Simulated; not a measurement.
**Debugging a calculation of CoSn₂**

The input below was meant for crystalline CoSn₂, with PBE, plane waves and PAW.

```yaml
crystal:
  lattice:
    - [-3.1825, 3.1825, 2.7285]
    - [3.1825, -3.1825, 2.7285]
    - [3.1825, 3.1825, -2.7285]
  atoms:
    - { symbol: Co, position: [0.25, 0.25, 0.0] }
    - { symbol: Co, position: [0.75, 0.75, 0.0] }
    - { symbol: Sn, position: [0.658, 0.158, 0.816] }
    - { symbol: Sn, position: [0.158, 0.342, 0.5] }
    - { symbol: Sn, position: [0.342, 0.842, 0.184] }
    - { symbol: Sn, position: [0.842, 0.658, 0.5] }
basis:
  ecutwfc: 420
kpoints:
  mp_grid: { grid: [8, 8, 8] }
hamiltonian:
  xc: pbe
scf:
  occupations: { method: fixed }
output:
  forces: true
  stress: true
  eigenvalues: true
```

Command:

```bash
dft run input.yaml --threads 1 --pin off --max-ram 2560MiB --backend cpu --events-out ev --progress --plain --runs-dir out
```

Output, shortened (HF is the Harris–Foulkes energy, dr2 the density residual in eV):

```text
Pseudopotential: Co, paw, valence charge 17, recommended cutoff 420 eV (normal)
Pseudopotential: Sn, paw, valence charge 14, recommended cutoff 420 eV (normal)
Crystal: 6 atoms, lattice volume = 110.540 Å³
Basis set: ecut = 420 eV, 2169 PW (Γ), exchange–correlation on 72×72×72 points (8 copies of the dense FFT grid, shifted against one another)
Bands: 54, of which v1, the nominal top of the filled ones, is band 45 counted from 1 (44 counted from 0)
Symmetry: 16 space group operations
Space group: I4/mcm (ITA 140), of the structure as read, at distance tolerance 4.8e-5 Å
k-points: 59 of 512
Initial density: superposition of atomic densities, corrected by the library's trained network
SCF iter   1: HF=-34349.105607 eV  Δρ=1.11e-2  dr2=1.23e-1
SCF iter   2: HF=-34349.164657 eV  Δρ=3.37e-2  dr2=9.91e-1
SCF iter   3: HF=-34349.098901 eV  Δρ=1.54e-3  dr2=2.14e-3
SCF iter   4: HF=-34349.099306 eV  Δρ=1.11e-3  dr2=1.24e-3
SCF iter   5: HF=-34349.099260 eV  Δρ=6.11e-4  dr2=3.21e-4
SCF iter   6: HF=-34349.099245 eV  Δρ=5.39e-5  dr2=2.08e-6
SCF iter   7: HF=-34349.099239 eV  Δρ=2.18e-5  dr2=4.33e-7
SCF iter   8: F=-34349.099239 eV  HF=-34349.099239 eV  Δρ=8.43e-6  dr2=5.66e-8
WARN: a fill by count may have filled part of one level: at k-index 0 the highest filled band, 14.333560 eV, and the lowest empty band, 14.333560 eV, stand 1.776e-15 eV apart, within the solve's uncertainty, 3.162e-4 eV. If they are one level, whatever splits it, however little, can move the result …
SCF 1 converged in 8 iterations: F = -34349.099239 eV  dr2 = 5.66e-8
SCF converged after 8 iterations
Free energy (F): -34349.099239 eV
E sigma→0 (E₀):  -34349.099239 eV
Fermi energy:    15.732094 eV
--- Forces (eV/Å), atoms counted from 1 ---
  atom   1  Co     0.00000000    -0.00000000    -0.00000000
  atom   2  Co     0.00000000    -0.00000000     0.00000000
  atom   3  Sn     0.60495498     0.60495498     0.00000000
  atom   4  Sn    -0.60495498     0.60495498    -0.00000000
  atom   5  Sn    -0.60495498    -0.60495498    -0.00000000
  atom   6  Sn     0.60495498    -0.60495498     0.00000000
--- Stress (GPa, compression-positive) ---
        1.742580       0.000000       0.000000
        0.000000       1.742580      -0.000000
        0.000000      -0.000000       1.144936
  P = ⅓ Tr σ = 1.5434 GPa (15.434 kbar)
```

Question: What is the cause?
A. Cartesian positions typed as fractional ones
B. A cutoff far under the potentials' need
C. A Hubbard U on a species that isn't in the cell
D. Fixed occupations on a metal
E. Too few SCF iterations allowed

Answer: D. Bands cross the Fermi level, so no fixed count of filled bands holds at every k-point. The cure is a smearing.

Mended input, as a difference:

```diff
 scf:
-  occupations: { method: fixed }
+  occupations: { method: gaussian, width: 0.1 }
```

With the mended input the run converges and gives a pressure of 1.00 GPa, no gap. The faulty run's energy lay 29.7 meV per atom higher. The faulty run also carried warnings: band overlap at count; metallic iterate.

The mended run took 12 s on 1 thread of Intel(R) Xeon(R) 6975P-C (Granite Rapids), with other jobs on the host, peak memory 0.56 GiB.